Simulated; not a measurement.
Input and command of a calculation (plane waves; scalar-relativistic PAW potentials unless the input names others):

```yaml
crystal:
  lattice:
    - [7.1324065207, 0.0, 0.0]
    - [0.0, 7.1324065207, 0.0]
    - [0.0, 0.0, 4.2580121997]
  atoms:
    - { symbol: K, position: [0.0, 0.5, 0.5] }
    - { symbol: K, position: [0.5, 0.0, 0.5] }
    - { symbol: Pt, position: [0.0, 0.0, 0.0] }
    - { symbol: Cl, position: [0.2305637512, 0.2305637512, 0.0] }
    - { symbol: Cl, position: [0.7694362488, 0.2305637512, -0.0528415583] }
    - { symbol: Cl, position: [0.7694362488, 0.7694362488, 0.0] }
    - { symbol: Cl, position: [0.2305637512, 0.7694362488, 0.0528415583] }
basis:
  ecutwfc: 420
kpoints:
  mp_grid: { grid: [4, 4, 6] }
hamiltonian:
  xc: pbe
  hubbard: { sites: [{ species: Pt, l: d, u_eff: 20.0 }] }
scf:
  occupations: { method: gaussian, width: 0.05 }
  max_iter: 100
output:
  forces: true
  eigenvalues: true
  stress: true
```

```bash
dft run input.yaml --threads 2 --pin off --max-ram 5120MiB --backend cpu --events-out ev --progress --plain --runs-dir out
```

Abridged log:
```
Basis set: ecut = 420 eV, 4227 PW (Γ), exchange–correlation on 96×96×60 points (8 copies of the dense FFT grid, shifted against one another)
Bands: 39, of which v1, the nominal top of the filled ones, is band 32 counted from 1 (31 counted from 0)
Symmetry: 4 space group operations
k-points: 34 of 96
SCF iter   1: F=—  HF=-19922.521188 eV  |F-HF|=—  |Δ(HF+E_count)|=         —  Δρ=5.47e-2  dr2=1.07e1  ethr=3.10e-3  ⟨swp⟩=9.3  Hψ=6327  notcnv=0  defer=13
SCF iter   2: F=—  HF=-19919.527306 eV  |F-HF|=—  |Δ(HF+E_count)|=    2.99e0  Δρ=2.00e-2  dr2=1.27e0  ethr=3.10e-3  ⟨swp⟩=4.0  Hψ=3026  notcnv=0  defer=80
SCF iter   3: F=—  HF=-19919.558678 eV  |F-HF|=—  |Δ(HF+E_count)|=   3.14e-2  Δρ=1.09e-2  dr2=3.08e-1  ethr=1.98e-3  ⟨swp⟩=3.6  Hψ=2717  notcnv=0  defer=71
SCF iter   4: F=—  HF=-19919.883560 eV  |F-HF|=—  |Δ(HF+E_count)|=   3.25e-1  Δρ=8.06e-3  dr2=2.01e-1  ethr=4.82e-4  ⟨swp⟩=4.4  Hψ=2957  notcnv=0  defer=63
SCF iter   5: F=—  HF=-19920.055853 eV  |F-HF|=—  |Δ(HF+E_count)|=   1.72e-1  Δρ=3.69e-3  dr2=3.92e-2  ethr=3.13e-4  ⟨swp⟩=4.0  Hψ=3052  notcnv=0  defer=63
SCF iter   6: F=—  HF=-19920.099246 eV  |F-HF|=—  |Δ(HF+E_count)|=   4.34e-2  Δρ=9.78e-4  dr2=4.64e-3  ethr=6.13e-5  ⟨swp⟩=3.3  Hψ=3038  notcnv=0  defer=65
SCF iter   7: F=—  HF=-19920.100238 eV  |F-HF|=—  |Δ(HF+E_count)|=   9.92e-4  Δρ=3.86e-4  dr2=4.36e-4  ethr=7.25e-6  ⟨swp⟩=2.1  Hψ=2615  notcnv=0  defer=64
SCF iter   8: F=—  HF=-19920.100245 eV  |F-HF|=—  |Δ(HF+E_count)|=   7.84e-6  Δρ=7.60e-5  dr2=2.41e-5  ethr=6.82e-7  ⟨swp⟩=2.0  Hψ=2444  notcnv=0  defer=64
SCF iter   9: F=—  HF=-19920.100363 eV  |F-HF|=—  |Δ(HF+E_count)|=   1.17e-4  Δρ=2.44e-5  dr2=2.02e-6  ethr=3.77e-8  ⟨swp⟩=2.0  Hψ=1902  notcnv=0  defer=64
SCF iter  10: F=-19920.100361 eV  HF=-19920.100361 eV  |F-HF|=2.62e-8  |Δ(HF+E_count)|=   1.41e-6  Δρ=6.16e-6  dr2=9.49e-8  ethr=1.56e-10  ⟨swp⟩=14.6  Hψ=8447  notcnv=0
SCF 1 converged in 10 iterations: F = -19920.100361 eV  dr2 = 9.49e-8
SCF converged after 10 iterations
Free energy (F): -19920.100361 eV
Harris-Foulkes:  -19920.100361 eV  (|F-HF|=2.62e-8)
Internal energy: -19920.100361 eV  (E = F + TS)
E sigma→0 (E₀):  -19920.100361 eV
Fermi energy:    3.673001 eV
--- Forces (eV/Å), atoms counted from 1 ---
  atom   1  K      0.00000000     0.00000000     0.00000000
  atom   2  K      0.00000000     0.00000000     0.00000000
  atom   3  Pt     0.00000000     0.00000000     0.00000000
  atom   4  Cl     0.56295117     0.56295117     0.00000000
  atom   5  Cl    -0.46816475     0.46816475     0.05888849
  atom   6  Cl    -0.56295117    -0.56295117     0.00000000
  atom   7  Cl     0.46816475    -0.46816475    -0.05888849
--- Stress (GPa, compression-positive) ---
        2.804315       0.351093       0.149313
        0.351093       2.804315      -0.149313
        0.149320      -0.149320      -0.043555
  P = ⅓ Tr σ = 1.8550 GPa (18.550 kbar)
Occupation matrices written to <dir>
```

Task: What is wrong with this input?

Result: The fault is an enormous or negative U (hamiltonian.hubbard: not typed → {"sites": [{"species": "Pt", "l": "d", "u_eff": 20.0}]}, the first being the value of the sound run). Setting it back cures it. The run converged all the same, with an energy at zero smearing 849 meV/atom above the reference's (the Hamiltonian itself differs), pressure 1.86 GPa, largest force 0.796 eV/Å, gap on the mesh 4.00 eV, so convergence alone doesn't show that an input is right. A reference run from the same start on usual settings converged with pressure -0.04 GPa, largest force 0.194 eV/Å, gap on the mesh 1.83 eV.

It took 6.6 s on 2 threads of Intel(R) Xeon(R) 6975P-C (Granite Rapids) (shared host), peak memory 0.74 GiB.